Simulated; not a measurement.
# Al2O3 (R-3): settings compared, part 2 of 3

Earlier steps stand in the parts before.

### Step 3. Band structure, LDA

input.yaml

```yaml
crystal:
  lattice:
    - [2.3988000139, 1.3849478338, 4.4627087]
    - [-2.3988000139, 1.3849478338, 4.4627087]
    - [0.0, -2.7698956675, 4.4627087]
  atoms:
    - { symbol: Al, position: [0.69319815, 0.69319815, 0.69319815] }
    - { symbol: Al, position: [0.30680185, 0.30680185, 0.30680185] }
    - { symbol: Al, position: [0.5, 0.5, 0.5] }
    - { symbol: Al, position: [0.0, 0.0, 0.0] }
    - { symbol: O, position: [0.10797252, 0.39603771, 0.72036147] }
    - { symbol: O, position: [0.27963853, 0.89202748, 0.60396229] }
    - { symbol: O, position: [0.60396229, 0.27963853, 0.89202748] }
    - { symbol: O, position: [0.39603771, 0.72036147, 0.10797252] }
    - { symbol: O, position: [0.72036147, 0.10797252, 0.39603771] }
    - { symbol: O, position: [0.89202748, 0.60396229, 0.27963853] }
hamiltonian:
  xc: lda
  pseudopotentials: { kind: paw }
kpoints:
  mp_grid: { grid: [5, 5, 5] }
  band_path:
    path:
      - [[0.0, 0.0, 0.0], [0.5, 0.0, 0.0], [0.5, 0.2308730922, -0.2308730922]]
      - [[0.7691269078, 0.5, 0.2308730922], [0.5, 0.5, 0.5], [0.0, 0.0, 0.0], [0.3654365461, 0.0, -0.3654365461]]
      - [[0.6345634539, 0.3654365461, 0.0], [0.5, 0.5, 0.0], [0.6345634539, 0.6345634539, 0.2308730922], [0.5, 0.5, 0.5]]
      - [[0.5, 0.0, 0.0], [0.7691269078, 0.3654365461, 0.3654365461]]
    npoints: 10
scf:
  occupations: { method: fermi_dirac, width: 0.05 }
  n_extra_bands: 25
output:
  forces: true
  stress: true
  eigenvalues: true
  fatbands: false
  write_density: true
  write_potential: true
  elf: true
  volumetric_format: npy
```

Potentials or basis: built-in PAW.

The run is started by

```sh
$ dft run input.yaml --threads 4 --pin off --max-ram 11264MiB --backend cpu --events-out ev --progress --plain --runs-dir out
```

The program printed:

```text
Warning: RAYON_NUM_THREADS=4 ignored (pool sized by the plan → 4); use --threads N
scf.n_extra_bands = 25 over 24 filled bands (N_el = 48.0): the run solves 49 bands
Engine: dft, aarch64-unknown-linux-gnu
Pseudopotentials: kind: paw
Pseudopotential: Al, paw, valence charge 3, recommended cutoff 420 eV (normal), Al.paw
Pseudopotential: O, paw, valence charge 6, recommended cutoff 420 eV (normal), O.paw
Functional definition: SPW92
  exchange = slater_x
  correlation = pw_c
Crystal: 10 atoms, lattice volume = 88.956 Å³
Basis set: ecut = 420 eV, 1725 PW (Γ)
Bands: 49, of which v1, the nominal top of the filled ones, is band 24 counted from 1 (23 counted from 0)
Symmetry: 6 space group operations
Space group: R-3 (ITA 148), of the structure as read, at distance tolerance 4.5e-5 Å
k-points: 23 of 125
Non-local potential: Al, projectors of the file, l = 0: 2, l = 1: 2, l = 2: 1
Non-local potential: O, projectors of the file, l = 0: 2, l = 1: 2, l = 2: 1
PAW form: soft (Blöchl's): semilocal exchange-correlation on the pseudo side does not see the compensation charge
PAW frozen core: Al, regenerated for the run's functional, and the local potential with it (the file was generated under x = pbe(κ = 0.804, μ = 0.2195149727645171), c = pbe(β = 0.06672455060314922))
PAW frozen core: O, regenerated for the run's functional, and the local potential with it (the file was generated under x = pbe(κ = 0.804, μ = 0.2195149727645171), c = pbe(β = 0.06672455060314922))
PAW one-centre angular grid: Al, 110 points (default); XC on 64 Gauss nodes
PAW one-centre angular grid: O, 110 points (default); XC on 64 Gauss nodes
Initial density: superposition of atomic densities (neutral atoms: chi_scale 0, normalization atom), corrected by the library's trained network
Initial wavefunctions: pseudopotential atomic-orbital guess
Functional: x = slater, c = lda
SCF iter   1: F=—  HF=-5399.083769 eV  |F-HF|=—  |Δ(HF+E_count)|=         —  Δρ=1.65e-2  dr2=2.11e-1  ethr=1.77e-3  ⟨swp⟩=6.0  Hψ=5625  notcnv=0  defer=172
preconditioner: auto → Resta (q_TF=auto, 2.462 Å⁻¹)  ε∞=2.8  [insulator: Δε(μ)=5.830 eV  Ē_g=20.330 eV  σ=0.050 eV  W_gap=1.00  n_scr=20 (ndim 8)  ℏωp=27.3 eV  f_vac=0.004  D(μ)=0.00/eV (n_scr^D=0)  ε∞_Penn≈2.8]
SCF iter   2: F=—  HF=-5399.028479 eV  |F-HF|=—  |Δ(HF+E_count)|=   5.53e-2  Δρ=6.82e-3  dr2=4.04e-2  ethr=4.39e-4  ⟨swp⟩=2.0  Hψ=1446  notcnv=0  defer=438
SCF iter   3: F=—  HF=-5399.016912 eV  |F-HF|=—  |Δ(HF+E_count)|=   1.16e-2  Δρ=1.24e-3  dr2=6.90e-4  ethr=8.41e-5  ⟨swp⟩=2.0  Hψ=1240  notcnv=0  defer=438
SCF iter   4: F=—  HF=-5399.016696 eV  |F-HF|=—  |Δ(HF+E_count)|=   2.16e-4  Δρ=3.63e-4  dr2=8.93e-5  ethr=1.44e-6  ⟨swp⟩=2.0  Hψ=1189  notcnv=0  defer=438
SCF iter   5: F=—  HF=-5399.016667 eV  |F-HF|=—  |Δ(HF+E_count)|=   2.93e-5  Δρ=5.47e-5  dr2=1.70e-6  ethr=1.86e-7  ⟨swp⟩=2.0  Hψ=1103  notcnv=0  defer=438
SCF iter   6: F=-5399.016667 eV  HF=-5399.016667 eV  |F-HF|=1.54e-8  |Δ(HF+E_count)|=   6.34e-8  Δρ=8.27e-6  dr2=5.24e-8  ethr=2.08e-10  ⟨swp⟩=16.9  Hψ=9226  notcnv=0
SCF 1 converged in 6 iterations: F = -5399.016667 eV  dr2 = 5.24e-8
NSCF: frozen V_eff on 94 k-points
SCF converged after 6 iterations
Free energy (F): -5399.016667 eV
Harris-Foulkes:  -5399.016667 eV  (|F-HF|=1.54e-8)
Internal energy: -5399.016667 eV  (E = F + TS)
E sigma→0 (E₀):  -5399.016667 eV
Fermi energy:    9.688887 eV
--- Per-component energies (eV) ---
  E_band       = 18.910195
  E_kinetic    = 1175.929065
  E_local      = -2143.639447  (includes V_loc(G=0)·N_el)
  E_nonlocal   = 338.595821
  E_hartree    = 790.544234
  E_xc         = -603.820278
  E_vxc        = -691.648225  (∫ρ·V_xc dr)
  E_paw        = -2660.075639  (= ΣΔE_a)
  E_vpaw       = -241.426402  (= ΣTr[D̂ρ^β])
  E_aug_tail   = 0.015453  (compensation charges beyond the density's cutoff)
  E_ewald      = -2297.370271
  E_core_change = 0.804395  (= ΣΔE_core)
  E_smearing   = -0.000000  (= −TS)
  E_closure    = 0.000000  (closes the sum)
  Σ components = -5399.016667   (vs F -5399.016667, Δ=0.00e0)
--- Forces (eV/Å), atoms counted from 1 ---
  atom   1  Al    -0.00000000     0.00000000     0.01354290
  atom   2  Al     0.00000000    -0.00000000    -0.01354290
  atom   3  Al     0.00000000     0.00000000     0.00000000
  atom   4  Al     0.00000000     0.00000000     0.00000000
  atom   5  O      0.03481464     0.03847122    -0.04763876
  atom   6  O      0.05072437    -0.01091475     0.04763876
  atom   7  O     -0.01590973     0.04938597     0.04763876
  atom   8  O      0.01590973    -0.04938597    -0.04763876
  atom   9  O     -0.05072437     0.01091475    -0.04763876
  atom  10  O     -0.03481464    -0.03847122     0.04763876
  max |Σ_I F_I| component: 1.39e-17 eV/Å
--- Stress (GPa, compression-positive) ---
       -4.061286       0.000000      -0.000000
       -0.000000      -4.061286       0.000000
       -0.000000       0.000000      -3.553770
  P = ⅓ Tr σ = -3.8921 GPa (-38.921 kbar)
--- Band table (eV; the first three rows and the last of 23) ---
  k-point 0: bands = ["-12.3651", "-9.8916", "-9.5345", "-9.5345", "-9.5210", "-9.5210", "-0.0583", "1.0722", "1.4868", "1.4868", "1.7698", "2.1032", "2.1032", "3.5175", "3.7906", "5.2212", "5.2212", "5.6298", "5.6298", "5.8459", "5.8459", "6.5788", "6.6082", "6.6082", "12.6076", "15.4755", "17.2803", "18.1240", "18.1496", "18.1496", "18.8093", "19.1745", "19.1745", "19.5805", "20.3762", "20.8069", "20.8069", "20.9429", "20.9429", "22.3910", "22.6054", "23.1826", "23.4165", "23.4165", "24.5982", "24.5982", "26.7724", "27.1234", "27.1234"]
  k-point 1: bands = ["-12.1640", "-10.0443", "-9.7690", "-9.7417", "-9.4306", "-9.3699", "0.0617", "0.8162", "1.2888", "1.4550", "1.9082", "2.6347", "2.6923", "3.9816", "4.3699", "4.6888", "4.8840", "5.3832", "5.4290", "5.6522", "5.7203", "6.2229", "6.5422", "6.5969", "13.4289", "16.0206", "16.6471", "17.4361", "17.7891", "18.1372", "18.6976", "18.9602", "19.3996", "19.8969", "20.0251", "20.6992", "20.7908", "20.9671", "21.3924", "21.9029", "22.3166", "22.9130", "23.3752", "23.8062", "24.0991", "24.8828", "25.7554", "26.2414", "27.1073"]
  k-point 2: bands = ["-11.6208", "-10.7444", "-9.8924", "-9.7129", "-9.4293", "-9.3637", "0.2588", "0.4558", "1.6645", "1.8029", "2.1903", "2.8618", "3.6361", "3.8416", "4.0953", "4.3290", "4.8823", "5.0821", "5.4124", "5.5032", "5.7286", "5.8561", "6.4082", "6.4494", "14.9654", "15.9632", "16.2034", "16.4281", "17.7801", "18.0703", "18.2540", "18.7582", "19.0249", "19.2137", "19.9873", "20.3157", "20.8795", "21.4227", "21.6391", "21.7526", "22.1968", "22.4326", "23.4166", "23.7753", "24.4550", "24.9023", "25.3805", "26.1607", "27.1247"]
  k-point 22: bands = ["-11.7792", "-10.5132", "-9.9532", "-9.8169", "-9.3901", "-9.3164", "0.5618", "1.0656", "1.7083", "1.9182", "2.6083", "2.6260", "3.0924", "3.5889", "4.0237", "4.1819", "4.5540", "4.9078", "5.3074", "5.4436", "5.5484", "5.7052", "6.2320", "6.4532", "15.1959", "15.4981", "16.9076", "17.4429", "17.8674", "18.3673", "18.4362", "18.9191", "19.3280", "19.4250", "19.6717", "20.7230", "20.8623", "21.3231", "21.4031", "21.7999", "22.4202", "22.5000", "22.7632", "23.1467", "23.5203", "24.2628", "26.3714", "26.5199", "27.8421"]
```

bands.tsv:

```text
# k_distance	band_0	band_1	band_2	band_3	band_4	band_5	band_6	band_7	band_8	band_9	band_10	band_11	band_12	band_13	band_14	band_15	band_16	band_17	band_18	band_19	band_20	band_21	band_22	band_23	band_24	band_25	band_26	band_27	band_28	band_29	band_30	band_31	band_32	band_33	band_34	band_35	band_36	band_37	band_38	band_39	band_40	band_41	band_42	band_43	band_44	band_45	band_46	band_47	band_48
[... 116 lines left out ...]
5.493025	-20.961616	-20.568962	-19.716875	-19.688027	-19.125482	-18.985187	-9.297046	-8.422934	-8.085305	-7.741180	-7.141339	-6.947996	-6.433297	-6.026723	-5.421338	-5.262073	-5.073839	-4.719303	-4.511684	-4.338162	-3.983306	-3.813991	-3.679681	-3.389648	6.248714	6.264207	6.637501	7.022777	7.221826	8.317903	8.638339	8.961015	9.387061	9.485554	10.274294	10.681915	11.023634	11.617251	11.796059	12.271315	12.569390	12.763113	13.179862	13.856571	14.409150	14.918783	16.176412	17.252956	17.879914
```

rho_z.tsv:

```text
# z_ang	rho[e/angstrom^3]
# format = dft-planar-average/11
# lattice	2.398800014	1.384947834	4.462708700
# lattice	-2.398800014	1.384947834	4.462708700
# lattice	0.000000000	-2.769895668	4.462708700
# sites	10
# site	13	0.000000000	0.000000000	9.280624244
# site	13	0.000000000	0.000000000	4.107501856
# site	13	0.000000000	0.000000000	6.694063050
# site	13	0.000000000	0.000000000	0.000000000
# site	8	-0.691010782	-1.297298239	5.464014238
# site	8	-1.468998622	-0.050216228	7.924111862
# site	8	0.777987840	-1.247082011	7.924111862
# site	8	-0.777987840	1.247082011	5.464014238
# site	8	1.468998622	0.050216228	5.464014238
# site	8	0.691010782	1.297298239	7.924111862
0.000000	4.097087e-1
0.145901	4.197782e-1
0.291802	4.446266e-1
0.437703	4.727031e-1
0.583604	4.950380e-1
0.729505	5.101266e-1
[... 28 lines left out ...]
4.960635	4.446266e-1
5.106536	4.197782e-1
```

Wall time 3.8 s (4 threads of Arm Neoverse V2, shared host); peak memory 0.48 GiB.

Results:

```
Free energy             : -5399.0167 eV
Pressure                : -3.9 GPa
Largest force           : 0.070 eV/Å
Band gap on the k mesh  : 5.98 eV, indirect (least direct gap 6.00 eV)
Band gap along the path : 5.98 eV, indirect (least direct gap 6.00 eV)
```

Forces on the atoms (eV/Å):
```
Al   0.000  0.000  0.014
Al   0.000  0.000 -0.014
Al   0.000  0.000  0.000
Al   0.000  0.000  0.000
O    0.035  0.038 -0.048
O    0.051 -0.011  0.048
O   -0.016  0.049  0.048
O    0.016 -0.049 -0.048
O   -0.051  0.011 -0.048
O   -0.035 -0.038  0.048
```

Stress tensor (GPa, compression positive):
```
-4.06  0.00  0.00
 0.00 -4.06  0.00
 0.00  0.00 -3.55
```

Levels at the corners of the path, in eV from the valence-band top:
| point | band 21 | band 22 | band 23 | band 24 | band 25 | band 26 | band 27 | band 28 |
| --- | --- | --- | --- | --- | --- | --- | --- | --- |
| Γ | -0.79 | -0.05 | -0.02 | -0.02 | 5.98 | 8.84 | 10.65 | 11.49 |
| L | -1.00 | -0.90 | -0.23 | -0.23 | 8.96 | 9.10 | 9.32 | 9.51 |
| B1 | -0.87 | -0.80 | -0.53 | -0.31 | 9.01 | 9.29 | 9.67 | 10.08 |
| B | -0.87 | -0.80 | -0.53 | -0.31 | 9.01 | 9.29 | 9.67 | 10.08 |
| Z | -0.82 | -0.82 | -0.07 | -0.07 | 8.18 | 8.21 | 10.34 | 11.28 |
| Γ | -0.79 | -0.05 | -0.02 | -0.02 | 5.98 | 8.84 | 10.65 | 11.49 |
| X | -0.87 | -0.73 | -0.45 | -0.32 | 8.78 | 9.29 | 9.57 | 9.97 |
| Q | -0.87 | -0.73 | -0.45 | -0.32 | 8.78 | 9.29 | 9.57 | 9.97 |
| F | -0.89 | -0.78 | -0.45 | -0.40 | 9.15 | 9.15 | 9.80 | 10.20 |
| P1 | -0.93 | -0.76 | -0.62 | -0.33 | 9.31 | 9.32 | 9.70 | 10.08 |
| Z | -0.82 | -0.82 | -0.07 | -0.07 | 8.18 | 8.21 | 10.34 | 11.28 |
| L | -1.00 | -0.90 | -0.23 | -0.23 | 8.96 | 9.10 | 9.32 | 9.51 |
| P | -0.93 | -0.76 | -0.62 | -0.33 | 9.31 | 9.32 | 9.70 | 10.08 |

Caveat: the pressure holds a Pulay correction of +1.2 GPa for the finite cutoff; the PAW data sets come from PBE, with cores solved anew for the run's functional, which leaves a small shift of forces and pressure. A hybrid or GW would open this gap; LDA tends to underestimate it.

(Part 2 of 3 ends here.)
